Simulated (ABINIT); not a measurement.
# MnIr (P4/mmm) in ABINIT: relaxation of cell and atoms with LDA

Aim: the relaxation of cell and atoms of MnIr with LDA.

Everything below comes from runs of ABINIT 10.8.3 (patched build). Logs are shortened: lines on timing, memory, paths and dates and some standing lists are left out, and cuts for length are marked. The log counts tension as positive stress, the text compression.

### 1 Starting point

The structure is tetragonal, space group P4/mmm (No. 123). Conventional cell: a = 2.726 Å, b = 2.726 Å, c = 3.643 Å, α = 90.00°, β = 90.00°, γ = 90.00°. Ir (site symmetry 4/mmm) is surrounded by 8 Mn at 2.65 Å and 4 Ir at 2.73 Å. Around Mn (site symmetry 4/mmm) lie 8 Ir at 2.65 Å and 4 Mn at 2.73 Å.

### 2 Relaxation of cell and atoms, LDA, collinear spin, ferromagnetic start

run.abi reads:

```
# Pseudopotentials
pp_dirpath "./"
pseudos "Ir.LDA_PW-JTH.xml, Mn.LDA_PW-JTH.xml"

# Structure
acell 2.7258966415 2.7258966415 3.643 Angstrom
rprim
     1.0000000000     0.0000000000     0.0000000000
     0.0000000000     1.0000000000     0.0000000000
     0.0000000000     0.0000000000     1.0000000000
ntypat 2
znucl 77 25
natom 2
typat 1 2
chkprim 0
chksymtnons 0
tolsym 1.0e-6
xred
            0.0            0.0            0.0
            1/2            1/2            1/2

# Plane-wave basis
ecut 707.496042 eV
pawecutdg 48.0
pawovlp -1
ecutsm 0.5

# k points
kptopt 1
ngkpt 8 8 5
nshiftk 1
shiftk 0.0 0.0 0.0

# Exchange and correlation
ixc 7

# Bands and occupations
nband 21
occopt 3
tsmear 0.05 eV

# Spin
nsppol 2
spinat
     0.0000000000     0.0000000000     0.6000000000
     0.0000000000     0.0000000000     4.0000000000

# SCF cycle
nstep 80
tolvrs 1.0e-10

# Output
iomode 3
prteig 0
prtebands 0
prtwf 0
prtden 0

# Relaxation
ionmov 2
optcell 2
ntime 50
tolmxf 2.0e-5
dilatmx 1.08
```

Potentials or basis: JTH PAW LDA v2.0.

The run is started by

```
> abinit run.abi > log 2>&1
```

run.abo:

```text
.Version 10.8.3 of ABINIT
 Symmetries : space group P4/m m m (#123); Bravais tP (primitive tetrag.)
================================================================================
 Values of the parameters that define the memory need of the present run
     intxc =       0    ionmov =       2      iscf =      17    lmnmax =      18
     lnmax =       6     mgfft =      36  mpssoang =       3    mqgrid =    3001
     natom =       2  nloc_mem =       2    nspden =       2   nspinor =       1
    nsppol =       2      nsym =      16    n1xccc =       1    ntypat =       2
    occopt =       3   xclevel =       1
       mpw =        1481          nfft =       26244          nkpt =          45
 PAW method is used; the additional fine FFT grid is defined by:
   mgfftf=        48    nfftf =     62208
================================================================================
================================================================================

--------------------------------------------------------------------------------
------------- Echo of variables that govern the present computation ------------
--------------------------------------------------------------------------------
 -outvars: echo values of preprocessed input variables --------
            acell      5.1511981000E+00  5.1511981000E+00  6.8842722767E+00 Bohr
              amu      1.92220000E+02  5.49380500E+01
          chkprim           0
      chksymtnons           0
          dilatmx      1.08000000E+00
             ecut      2.60000000E+01 Hartree
           ecutsm      5.00000000E-01 Hartree
           ionmov           2
              ixc           7
         kptrlatt        8    0    0      0    8    0      0    0    5
          kptrlen      3.44213614E+01
            natom           2
            nband          21
            ngfft          27      27      36
          ngfftdg          36      36      48
             nkpt          45
           nspden           2
           nsppol           2
            nstep          80
             nsym          16
            ntime          50
           ntypat           2
           occopt           3
          optcell           2
        pawecutdg      4.80000000E+01 Hartree
          pawovlp     -1.0000000000E+00
           prtden           0
        prtebands           0
           prteig           0
            prtwf           0
          spgroup         123
           spinat      0.0000000000E+00  0.0000000000E+00  6.0000000000E-01
                       0.0000000000E+00  0.0000000000E+00  4.0000000000E+00
           tolmxf      2.00000000E-05
           tolsym      1.00000000E-06
           tolvrs      1.00000000E-10
           tsmear      1.83746611E-03 Hartree
            typat      1  2
           useylm           1
           xangst      0.0000000000E+00  0.0000000000E+00  0.0000000000E+00
                       1.3629483207E+00  1.3629483207E+00  1.8215000000E+00
            xcart      0.0000000000E+00  0.0000000000E+00  0.0000000000E+00
                       2.5755990500E+00  2.5755990500E+00  3.4421361383E+00
             xred      0.0000000000E+00  0.0000000000E+00  0.0000000000E+00
                       5.0000000000E-01  5.0000000000E-01  5.0000000000E-01
            znucl       77.00000   25.00000

================================================================================

 chkinp: Checking input parameters for consistency.

================================================================================
== DATASET  1 ==================================================================

--- !DatasetInfo
iteration_state: {dtset: 1, }
dimensions: {natom: 2, nkpt: 45, mband: 21, nsppol: 2, nspinor: 1, nspden: 2, mpw: 1481, }
cutoff_energies: {ecut:  26.0, pawecutdg:  48.0, }
electrons: {nelect:   3.00000000E+01, charge:   0.00000000E+00, occopt:   3.00000000E+00, tsmear:   1.83746611E-03, }
meta: {optdriver: 0, ionmov: 2, optcell: 2, iscf: 17, paral_kgb: 0, }
...

 Exchange-correlation functional for the present dataset will be:
  LDA: Perdew-Wang 92 LSD fit to Ceperley-Alder data - ixc=7
  J.P.Perdew and Y.Wang, PRB 45, 13244 (1992)

 Real(R)+Recip(G) space primitive vectors, cartesian coordinates (Bohr,Bohr^-1):
 R(1)=  5.1511981  0.0000000  0.0000000  G(1)=  0.1941296  0.0000000  0.0000000
 R(2)=  0.0000000  5.1511981  0.0000000  G(2)=  0.0000000  0.1941296  0.0000000
 R(3)=  0.0000000  0.0000000  6.8842723  G(3)=  0.0000000  0.0000000  0.1452586
 Unit cell volume ucvol=  1.8267308E+02 bohr^3
[... 25 lines left out ...]
 Shapefunction is SIN type: shapef(r)=[sin(pi*r/rshp)/(pi*r/rshp)]**2
 Radius for shape functions =  1.80270168
 Compensation charge density is not taken into account in XC energy/potential

   1.90390927E+03                                ecore*ucvol(ha*bohr**3)
--------------------------------------------------------------------------------

================================================================================

=== [ionmov= 2] Broyden-Fletcher-Goldfarb-Shanno method (forces)
================================================================================

--- Iteration: ( 1/50) Internal Cycle: (1/1)
--------------------------------------------------------------------------------

---SELF-CONSISTENT-FIELD CONVERGENCE--------------------------------------------
[... 778 lines left out ...]
 Difference of energy with previous step (new-old):
           Absolute (Ha)=-3.29944E-08
           Relative     =-1.80987E-10

 At Broyd/MD step   7, gradients are converged :
  max grad (force/stress) = 1.9264E-05 < tolmxf= 2.0000E-05 ha/bohr (free atoms)

================================================================================

 ----iterations are completed or convergence reached----

 Mean square residual over all n,k,spin=   32.586E-10; max=  61.584E-07
 reduced coordinates (array xred) for    2 atoms
       0.000000000000      0.000000000000      0.000000000000
       0.500000000000      0.500000000000      0.500000000000
 rms dE/dt=  0.0000E+00; max dE/dt=  0.0000E+00; dE/dt below (all hartree)
    1       0.000000000000      0.000000000000      0.000000000000
    2       0.000000000000      0.000000000000      0.000000000000

 cartesian coordinates (angstrom) at end:
    1      0.00000000000000     0.00000000000000     0.00000000000000
    2      1.29951090461865     1.29951090461865     1.78742241742671

 cartesian forces (hartree/bohr) at end:
    1     -0.00000000000000    -0.00000000000000    -0.00000000000000
    2     -0.00000000000000    -0.00000000000000    -0.00000000000000
 frms,max,avg= 0.0000000E+00 0.0000000E+00   0.000E+00  0.000E+00  0.000E+00 h/b

 cartesian forces (eV/Angstrom) at end:
    1     -0.00000000000000    -0.00000000000000    -0.00000000000000
    2     -0.00000000000000    -0.00000000000000    -0.00000000000000
 frms,max,avg= 0.0000000E+00 0.0000000E+00   0.000E+00  0.000E+00  0.000E+00 e/A
 length scales=  4.911439414720  4.911439414720  6.755477680489 bohr
              =  2.599021809237  2.599021809237  3.574844834853 angstroms
 Fermi (or HOMO) energy (hartree) =   0.49854   Average Vxc (hartree)=  -0.49847
 Magnetization (Bohr magneton)=  3.19309861E-01
 Total spin up =  1.51596549E+01   Total spin down =  1.48403451E+01
 Eigenvalues (hartree) for nkpt=  45  k points, SPIN UP:
 kpt#   1, nband= 21, wtk=  0.00313, kpt=  0.0000  0.0000  0.0000 (reduced coord)
  -2.39769   -1.32656   -1.31343   -1.31343   -1.26182   -1.25613   -1.25613    0.12088
   0.24534    0.24884    0.40099    0.40099    0.43333    0.48389    0.49777    0.55016
   0.56667    0.56667    0.60998    0.72988    0.98466
      occupation numbers for kpt#   1
   1.00000    1.00000    1.00000    1.00000    1.00000    1.00000    1.00000    1.00000
   1.00000    1.00000    1.00000    1.00000    1.00000    0.99966    0.60271    0.00000
   0.00000    0.00000    0.00000    0.00000    0.00000
 prteigrs : prtvol=0 or 1, do not print more k-points.

 Eigenvalues (hartree) for nkpt=  45  k points, SPIN DOWN:
 kpt#   1, nband= 21, wtk=  0.00313, kpt=  0.0000  0.0000  0.0000 (reduced coord)
  -2.38344   -1.32694   -1.31441   -1.31441   -1.24784   -1.24282   -1.24282    0.12190
   0.24739    0.24879    0.40433    0.40433    0.44022    0.49035    0.50870    0.55831
   0.57355    0.57355    0.61174    0.72971    0.98653
      occupation numbers for kpt#   1
   1.00000    1.00000    1.00000    1.00000    1.00000    1.00000    1.00000    1.00000
   1.00000    1.00000    1.00000    1.00000    1.00000    0.98852    0.00395    0.00000
   0.00000    0.00000    0.00000    0.00000    0.00000
 prteigrs : prtvol=0 or 1, do not print more k-points.

--- !EnergyTerms
iteration_state     : {dtset: 1, itime: 7, icycle: 1, }
comment             : Components of total free energy in Hartree
kinetic             :  2.25136890924305E+01
hartree             :  2.65971163808977E+01
xc                  : -7.47302128020450E+00
Ewald energy        : -1.49900560761768E+02
psp_core            :  1.16834903284198E+01
local_psp           : -8.45546847474115E+01
PAW spherical_terms : -1.16788324053061E+00
internal            : -1.82301854228166E+02
'-kT*entropy'       : -6.25575779864269E-04
total_energy        : -1.82302479803946E+02
total_energy_eV     : -4.96070319154533E+03
...

--- !EnergyTermsDC
iteration_state     : {dtset: 1, itime: 7, icycle: 1, }
comment             : '"Double-counting" decomposition of free energy'
band_energy         : -1.43189299386177E+01
Ewald energy        : -1.49900560761768E+02
psp_core            :  1.16834903284198E+01
xc_dc               : -2.45823370357998E+01
PAW spherical_terms : -5.18351652171758E+00
internal            : -1.82301853929483E+02
'-kT*entropy'       : -6.25575779864269E-04
total_energy_dc     : -1.82302479505263E+02
total_energy_dc_eV  : -4.96070318341775E+03
...

--- !EnergyTermsWithPAWCore
iteration_state     : {dtset: 1, itime: 7, icycle: 1, }
comment             : 'Components of total free energy, including PAW core contributions'
Total energy        : -1.89744300362259E+04
Total energy DC     : -1.89744300359272E+04
Total energy (eV)   : -5.16320544513086E+05
Total energy DC (eV): -5.16320544504959E+05
...

 Cartesian components of stress tensor (hartree/bohr^3)
  sigma(1 1)=  1.92638372E-07  sigma(3 2)=  0.00000000E+00
  sigma(2 2)=  1.92638372E-07  sigma(3 1)=  0.00000000E+00
  sigma(3 3)=  1.45525115E-07  sigma(2 1)=  0.00000000E+00

-Cartesian components of stress tensor (GPa)         [Pressure= -5.2056E-03 GPa]
- sigma(1 1)=  5.66761658E-03  sigma(3 2)=  0.00000000E+00
- sigma(2 2)=  5.66761658E-03  sigma(3 1)=  0.00000000E+00
- sigma(3 3)=  4.28149670E-03  sigma(2 1)=  0.00000000E+00

== END DATASET(S) ==============================================================
================================================================================

 -outvars: echo values of variables after computation  --------
            acell      4.9114394147E+00  4.9114394147E+00  6.7554776805E+00 Bohr
           etotal     -1.8230247951E+02
            fcart     -0.0000000000E+00 -0.0000000000E+00 -0.0000000000E+00
                      -0.0000000000E+00 -0.0000000000E+00 -0.0000000000E+00
           strten      1.9263837223E-07  1.9263837224E-07  1.4552511494E-07
                       0.0000000000E+00  0.0000000000E+00  0.0000000000E+00
           xangst      0.0000000000E+00  0.0000000000E+00  0.0000000000E+00
                       1.2995109046E+00  1.2995109046E+00  1.7874224174E+00
             xred      0.0000000000E+00  0.0000000000E+00  0.0000000000E+00
                       5.0000000000E-01  5.0000000000E-01  5.0000000000E-01
 Calculation completed.
```

It took 6.4 min on 1 thread of AMD EPYC 9R45 (Zen 5), shared host; peak memory 0.17 GiB.

Results:

```yaml
Free_energy: -4960.7032 eV
Relaxed_volume: 12.07 Å³/atom
Relaxed_cell: a = 2.599 Å, b = 2.599 Å, c = 3.575 Å, α = 90.00°, β = 90.00°, γ = 90.00°
Space_group_after_relaxing_to_0.05_Å: P4/mmm (No. 123)
Energy_gained_by_relaxing: 152.3 meV/atom
Ionic_steps: 7
Pressure_after_relaxing: 0.0 GPa
Band_gap_on_the_k_mesh: none (metal or under the smearing width)
Net_moment: 0.32 μB per cell
Site_moments: Ir -0.05; Mn +0.36 μB
```

Step by step:
```
step  energy change (eV)  largest force (eV/Å)  pressure (GPa)  volume (Å³)
   1              0.0000                0.0000          -27.96        27.07
   2             -0.2764                0.0000           -9.38        24.82
   3             -0.2981                0.0000            5.01        23.82
   4             -0.3034                0.0000            0.25        24.12
   5             -0.3043                0.0000           -0.11        24.15
   6             -0.3047                0.0000           -0.05        24.15
   7             -0.3047                0.0000           -0.01        24.15
```

Final structure:
```cif
data_structure
_symmetry_space_group_name_H-M 'P 1'
_symmetry_Int_Tables_number 1
_cell_length_a 2.5990
_cell_length_b 2.5990
_cell_length_c 3.5748
_cell_angle_alpha 90.000
_cell_angle_beta 90.000
_cell_angle_gamma 90.000
_cell_volume 24.15
loop_
_atom_site_label
_atom_site_type_symbol
_atom_site_fract_x
_atom_site_fract_y
_atom_site_fract_z
_atom_site_occupancy
Ir1 Ir 0.00000 0.00000 0.00000 1
Mn1 Mn 0.50000 0.50000 0.50000 1
```

Caveat: small starting moments can end in a higher magnetic state in this program; the volume moved by -11 % from the deposited cell, more than functionals usually miss; the moment fell far below its start of 4 μB, so a state of higher moment may lie lower in energy; the atomic spheres overlap.
